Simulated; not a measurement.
Bands of HfBrN

```
CELL_PARAMETERS angstrom
3.56090 0.00000 0.00000
0.00000 4.11650 0.00000
0.00000 0.00000 8.64400
ATOMIC_POSITIONS crystal
Hf 0.00000 0.50000 0.10000
Hf 0.50000 0.00000 0.90000
Br 0.50000 0.50000 0.33930
Br 0.00000 0.00000 0.66070
N 0.50000 0.50000 0.95900
N 0.00000 0.00000 0.04100
```

Atoms are numbered in the order listed.

The cell is COD entry 1532008, as deposited and not checked against the literature; nothing was relaxed.

No spin–orbit coupling, which matters for the heavy atoms here.

Level of theory: DFT, PBE, all-electron LAPW, scalar-relativistic.

Sampling and basis: a Γ-centred 6×5×3 k mesh, Fermi–Dirac smearing of 0.01 eV, basis error target 1 meV/atom, no spin polarisation.

Points in fractions of the reciprocal vectors of this cell: Γ (0, 0, 0), X (0.5, 0, 0), S (0.5, 0.5, 0), Y (0, 0.5, 0), Z (0, 0, 0.5), U (0.5, 0, 0.5), R (0.5, 0.5, 0.5), T (0, 0.5, 0.5). The path joins them by straight lines in the order Γ–X–S–Y–Γ–Z–U–R–T; legs that retrace an earlier one aren't tabulated. Energies are in eV from the top of the valence band.

Metal or insulator at this level of theory?

An insulator or semiconductor: gap 2.07 eV, direct at Γ.

Tabulate bands 74 to 79, counted from the lowest band of the run, along the path.


| k (1/Å) | point | band 74 | band 75 | band 76 | band 77 | band 78 | band 79 |
| --- | --- | --- | --- | --- | --- | --- | --- |
| 0.00 | Γ | -1.53 | -0.64 | 0.00 | 2.07 | 2.97 | 3.37 |
| 0.22 |  | -1.44 | -1.17 | -0.42 | 2.44 | 3.26 | 3.83 |
| 0.44 |  | -1.43 | -1.31 | -0.97 | 3.00 | 3.44 | 4.15 |
| 0.66 |  | -1.55 | -1.16 | -1.13 | 3.45 | 3.63 | 4.17 |
| 0.88 | X | -1.32 | -1.28 | -1.28 | 3.81 | 3.81 | 4.02 |
| 1.07 |  | -1.49 | -0.94 | -0.94 | 3.52 | 3.52 | 4.04 |
| 1.26 |  | -1.79 | -0.84 | -0.84 | 3.14 | 3.14 | 4.02 |
| 1.45 |  | -2.03 | -1.38 | -1.38 | 3.31 | 3.31 | 3.89 |
| 1.65 | S | -2.02 | -1.88 | -1.88 | 3.60 | 3.60 | 3.66 |
| 1.87 |  | -1.88 | -1.79 | -1.79 | 3.21 | 3.21 | 3.86 |
| 2.09 |  | -1.93 | -1.73 | -1.73 | 3.12 | 3.12 | 3.87 |
| 2.31 |  | -1.97 | -1.76 | -1.76 | 3.11 | 3.11 | 4.08 |
| 2.53 | Y | -2.07 | -1.33 | -1.33 | 2.92 | 2.92 | 4.39 |
| 2.72 |  | -1.92 | -1.41 | -1.22 | 2.92 | 3.09 | 4.03 |
| 2.91 |  | -1.48 | -1.25 | -1.07 | 3.09 | 3.26 | 3.41 |
| 3.10 |  | -1.52 | -0.82 | -0.33 | 2.50 | 3.07 | 3.35 |
| 3.29 | Γ | -1.53 | -0.64 | 0.00 | 2.07 | 2.97 | 3.37 |
| 3.38 |  | -1.51 | -0.66 | 0.00 | 2.07 | 2.96 | 3.38 |
| 3.47 |  | -1.43 | -0.71 | -0.01 | 2.07 | 2.94 | 3.40 |
| 3.56 |  | -1.35 | -0.77 | -0.01 | 2.07 | 2.94 | 3.40 |
| 3.65 | Z | -1.32 | -0.79 | -0.01 | 2.07 | 2.93 | 3.41 |
| 3.87 |  | -1.59 | -0.97 | -0.46 | 2.42 | 3.34 | 3.77 |
| 4.10 |  | -1.50 | -1.11 | -1.08 | 2.96 | 3.32 | 4.20 |
| 4.32 |  | -1.38 | -1.31 | -1.18 | 3.26 | 3.42 | 4.22 |
| 4.54 | U | -1.31 | -1.30 | -1.30 | 3.83 | 3.83 | 3.84 |
| 4.73 |  | -1.45 | -0.96 | -0.96 | 3.56 | 3.56 | 3.88 |
| 4.92 |  | -1.72 | -0.82 | -0.82 | 3.17 | 3.17 | 3.92 |
| 5.11 |  | -1.94 | -1.33 | -1.33 | 3.35 | 3.35 | 3.84 |
| 5.30 | R | -1.92 | -1.81 | -1.81 | 3.65 | 3.65 | 3.65 |
| 5.52 |  | -1.99 | -1.73 | -1.73 | 3.39 | 3.39 | 3.93 |
| 5.74 |  | -2.29 | -1.50 | -1.50 | 3.16 | 3.16 | 4.09 |
| 5.96 |  | -1.92 | -1.37 | -1.37 | 3.07 | 3.07 | 4.10 |
| 6.18 | T | -1.40 | -1.32 | -1.32 | 2.95 | 2.95 | 3.99 |

Run time: the run behind this (6 atoms in its input) took 3.3 min of wall time on 2 threads (processor not recorded). The program was a development build.
